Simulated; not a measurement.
Ti: Grüneisen parameters and expansion

Theory: DFT PBEsol, scalar-relativistic, plane waves, PAW. Settings: 420 eV plane-wave cutoff, Γ-centred 20×20×20 mesh, Fermi-Dirac smearing of 0.15 eV. No spin polarisation. Phonons by linear response, acoustic sum rule imposed.

Equilibrium structure at this level:
```
Ti
1.0
     0.00000    2.03184    2.03184
     2.03184    0.00000    2.03184
     2.03184    2.03184    0.00000
Ti
1
Direct
  0.00000 0.00000 0.00000
```

In a metal, frequencies depend on the k mesh and the smearing, soft modes most.

Phonons on a 2×2×2 q mesh at 0.98, 1 and 1.02 times the equilibrium volume give γ = −d ln ν/d ln V, modes matched by rank. The cell has V = 16.78 Å³ with 1 atom and B = 113 GPa. Points of the mesh (fractions of the reciprocal vectors) with their weights out of 8; the acoustic modes at Γ are left out:

| q | weight | ν (cm⁻¹) | γ | degeneracy |
| --- | --- | --- | --- | --- |
| 0.00 0.00 -0.50 | 4 | 91 | -0.53 | 2 |
| 0.00 0.00 -0.50 | 4 | 190 | 3.19 | 1 |
| 0.00 -0.50 -0.50 | 3 | 186 | 0.71 | 2 |
| 0.00 -0.50 -0.50 | 3 | 222 | 2.81 | 1 |

Problem. Work out the volume expansion coefficient at 50, 100, 300 and 800 K in Grüneisen's theory.

Solution. Each mode holds c = k_B x² eˣ/(eˣ − 1)², x = hcν/k_BT (k_B = 0.695 cm⁻¹/K). Weighted over the mesh, C_V = Σ c, γ̄ = Σ cγ/C_V and α_V = γ̄ C_V/(BV):
| T (K) | C_V (k_B a cell) | γ̄ | α_V (10⁻⁶/K) |
| --- | --- | --- | --- |
| 50 | 0.77 | 0.05 | 0.3 |
| 100 | 1.74 | 0.69 | 8.8 |
| 300 | 2.49 | 0.97 | 17.7 |
| 800 | 2.61 | 1.01 | 19.1 |

The classical limit of C_V is 3n = 3 k_B, less the 3/8 k_B of the three modes left out, which leaves C_V and α_V about 12 % low even at high temperature. The modes with negative γ, the lowest near 91 cm⁻¹, soften under compression. They lower γ̄ most at low temperature, where they fill first. For a cubic crystal the linear coefficient is a third of α_V. A mesh this coarse misses long acoustic waves, so the low-temperature rows are rough; B and γ are held at their static values, and the electrons' part is left out.

Problem. The zero-point energy of the cell, summed on a denser interpolated mesh, is 28.400, 27.525 and 26.648 meV at the three volumes. How far does it expand the lattice at 0 K?

Solution. P_zp = −dE_zp/dV = 1.752 meV / (0.671 Å³) × 0.16022 GPa Å³/meV = 0.418 GPa, so ΔV/V = P_zp/B = 0.37 %. This share is taken off a measured low-temperature volume before it is compared with a static calculation.

This fcc form isn't the element's structure at ambient conditions.

Cost: 6 runs of about 5.4 core-minutes in all, on AMD EPYC 7R43 (Zen 3) (shared hosts).